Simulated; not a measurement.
A relaxation computed with an electronic-structure code, from input to last step.

```yaml
crystal:
  lattice:
    - [8.8811157005, 0.0, 0.0]
    - [0.0, 4.4772006143, 0.0]
    - [0.0, 0.0, 8.093091813]
  atoms:
    - { symbol: Ba, position: [0.258541429, 0.0, 0.1830039404] }
    - { symbol: Ba, position: [0.741458571, 0.0, 0.1830039404] }
    - { symbol: Ba, position: [0.0, 0.5, 0.8406821372] }
    - { symbol: Ba, position: [0.5, 0.5, 0.7983445302] }
    - { symbol: Br, position: [0.2393420218, 0.0, 0.6503427127] }
    - { symbol: Br, position: [0.7606579782, 0.0, 0.6503427127] }
    - { symbol: Br, position: [0.5, 0.5, 0.3566085016] }
    - { symbol: Br, position: [0.0, 0.5, 0.3461849497] }
    - { symbol: F, position: [0.5, 0.0, -0.0162624401] }
    - { symbol: F, position: [0.0, 0.0, 0.0077366073] }
    - { symbol: F, position: [0.2592312339, 0.5, 0.0002962594] }
    - { symbol: F, position: [0.7407687661, 0.5, 0.0002962594] }
    - { symbol: Li, position: [0.0, 0.0, 0.4994198892] }
basis:
  ecutwfc: 420
kpoints:
  mp_grid: { grid: [4, 8, 4] }
hamiltonian:
  xc: pbe
  dispersion: d3bj
scf:
  occupations: { method: gaussian, width: 0.1 }
output:
  forces: true
  stress: true
  eigenvalues: true
relax:
  adjacent_minimum: "off"
  f_tol: 0.025
  max_steps: 70
  cell: { stress_tol: 0.12 }
```

```bash
dft run input.yaml --threads 2 --pin off --max-ram 5120MiB --backend cpu --events-out ev --progress --plain --runs-dir out
```

Method: DFT PBE+D3(BJ), scalar-relativistic, plane waves, PAW.

Of 6 frames 5 are shown, positions in Å and forces in eV/Å; the SCF threshold varies from step to step. Steps run on the plane waves of an earlier cell, with a Pulay correction in the pressure. The basis is chosen afresh for the last frame, the zero of the energies, and at times for earlier ones too; energy and pressure step there, also at an unchanged geometry. The mark taken_back stands on steps that the optimiser undid.

```xyz
13
Lattice="8.8811 0.0000 0.0000 0.0000 4.4772 0.0000 0.0000 0.0000 8.0931" Properties=species:S:1:pos:R:3:forces:R:3 pbc="T T T" step=1 free_energy_over_end_meV_per_atom=0.42 pressure_GPa=-0.05
Ba    2.2961    0.0000    1.4811    0.0136    0.0000    0.0749
Ba    6.5850    0.0000    1.4811   -0.0136    0.0000    0.0749
Ba    0.0000    2.2386    6.8037    0.0000    0.0000   -0.0124
Ba    4.4406    2.2386    6.4611    0.0000    0.0000   -0.0042
Br    2.1256    0.0000    5.2633   -0.0063    0.0000    0.0023
Br    6.7555    0.0000    5.2633    0.0063    0.0000    0.0023
Br    4.4406    2.2386    2.8861    0.0000    0.0000    0.0147
Br    0.0000    2.2386    2.8017    0.0000    0.0000    0.0204
F     4.4406    0.0000   -0.1316    0.0000    0.0000   -0.0541
F     0.0000    0.0000    0.0626    0.0000    0.0000   -0.0147
F     2.3023    2.2386    0.0024   -0.0254    0.0000   -0.0207
F     6.5789    2.2386    0.0024    0.0254    0.0000   -0.0207
Li    0.0000    0.0000    4.0419    0.0000    0.0000   -0.0627
13
Lattice="8.8300 0.0000 0.0000 0.0000 4.4855 0.0000 0.0000 0.0000 8.0745" Properties=species:S:1:pos:R:3:forces:R:3 pbc="T T T" step=2 free_energy_over_end_meV_per_atom=0.93 pressure_GPa=-0.04 taken_back
Ba    2.2791    0.0000    1.5358    0.0171    0.0000   -0.1185
Ba    6.5509    0.0000    1.5358   -0.0171    0.0000   -0.1185
Ba    0.0000    2.2427    6.7630    0.0000    0.0000    0.1424
Ba    4.4150    2.2427    6.4643    0.0000    0.0000    0.0750
Br    2.0906    0.0000    5.2351    0.0363    0.0000   -0.0291
Br    6.7394    0.0000    5.2351   -0.0363    0.0000   -0.0291
Br    4.4150    2.2427    2.9071    0.0000    0.0000    0.0286
Br    0.0000    2.2427    2.7449    0.0000    0.0000    0.1354
F     4.4150    0.0000   -0.1352    0.0000    0.0000   -0.0682
F     0.0000    0.0000    0.0500    0.0000    0.0000   -0.0362
F     2.2657    2.2427    0.0226    0.0448    0.0000   -0.0448
F     6.5643    2.2427    0.0226   -0.0448    0.0000   -0.0448
Li    0.0000    0.0000    3.9540    0.0000    0.0000    0.1084
13
Lattice="8.8461 0.0000 0.0000 0.0000 4.4813 0.0000 0.0000 0.0000 8.0887" Properties=species:S:1:pos:R:3:forces:R:3 pbc="T T T" step=3 free_energy_over_end_meV_per_atom=0.00 pressure_GPa=-0.01
Ba    2.2893    0.0000    1.5013   -0.0153    0.0000   -0.0009
Ba    6.5568    0.0000    1.5013    0.0153    0.0000   -0.0009
Ba    0.0000    2.2406    6.7855    0.0000    0.0000    0.0388
Ba    4.4231    2.2406    6.4584    0.0000    0.0000    0.0232
Br    2.1098    0.0000    5.2617    0.0121    0.0000   -0.0255
Br    6.7364    0.0000    5.2617   -0.0121    0.0000   -0.0255
Br    4.4231    2.2406    2.8993    0.0000    0.0000    0.0039
Br    0.0000    2.2406    2.8068    0.0000    0.0000    0.0080
F     4.4231    0.0000   -0.1514    0.0000    0.0000   -0.0262
F     0.0000    0.0000    0.0499    0.0000    0.0000    0.0079
F     2.2839    2.2406    0.0035    0.0003    0.0000    0.0023
F     6.5623    2.2406    0.0035   -0.0003    0.0000    0.0023
Li    0.0000    0.0000    4.0176    0.0000    0.0000   -0.0075
13
Lattice="8.8466 0.0000 0.0000 0.0000 4.4840 0.0000 0.0000 0.0000 8.0811" Properties=species:S:1:pos:R:3:forces:R:3 pbc="T T T" step=4 free_energy_over_end_meV_per_atom=-0.06 pressure_GPa=0.01
Ba    2.2908    0.0000    1.5083   -0.0205    0.0000    0.0178
Ba    6.5558    0.0000    1.5083    0.0205    0.0000    0.0178
Ba    0.0000    2.2420    6.7968    0.0000    0.0000   -0.0255
Ba    4.4233    2.2420    6.4655    0.0000    0.0000   -0.0100
Br    2.1174    0.0000    5.2411   -0.0074    0.0000   -0.0009
Br    6.7292    0.0000    5.2411    0.0074    0.0000   -0.0009
Br    4.4233    2.2420    2.9035    0.0000    0.0000   -0.0206
Br    0.0000    2.2420    2.7985    0.0000    0.0000   -0.0021
F     4.4233    0.0000   -0.1571    0.0000    0.0000   -0.0179
F     0.0000    0.0000    0.0427    0.0000    0.0000    0.0214
F     2.2846    2.2420    0.0031    0.0116    0.0000    0.0081
F     6.5619    2.2420    0.0031   -0.0116    0.0000    0.0081
Li    0.0000    0.0000    4.0103    0.0000    0.0000    0.0047
13
Lattice="8.8363 0.0000 0.0000 0.0000 4.4876 0.0000 0.0000 0.0000 8.0804" Properties=species:S:1:pos:R:3:forces:R:3 pbc="T T T" step=6 free_energy_over_end_meV_per_atom=0.00 pressure_GPa=-0.01
Ba    2.2838    0.0000    1.5133    0.0103    0.0000   -0.0033
Ba    6.5525    0.0000    1.5133   -0.0103    0.0000   -0.0033
Ba    0.0000    2.2438    6.7958    0.0000    0.0000   -0.0085
Ba    4.4181    2.2438    6.4603    0.0000    0.0000    0.0199
Br    2.1095    0.0000    5.2367    0.0079    0.0000    0.0101
Br    6.7268    0.0000    5.2367   -0.0079    0.0000    0.0101
Br    4.4181    2.2438    2.8996    0.0000    0.0000   -0.0053
Br    0.0000    2.2438    2.7981    0.0000    0.0000    0.0033
F     4.4181    0.0000   -0.1642    0.0000    0.0000   -0.0149
F     0.0000    0.0000    0.0511    0.0000    0.0000   -0.0068
F     2.2825    2.2438    0.0084    0.0029    0.0000   -0.0069
F     6.5537    2.2438    0.0084   -0.0029    0.0000   -0.0069
Li    0.0000    0.0000    4.0041    0.0000    0.0000    0.0127
```

Time: 4.3 min on 2 threads of AMD EPYC 7B13 (Zen 3) (shared host), peak memory 1.1 GiB.

The cell has an odd number of electrons and was run without spin polarisation, which forces a half-filled band: energy, forces and stress belong to that artificial state.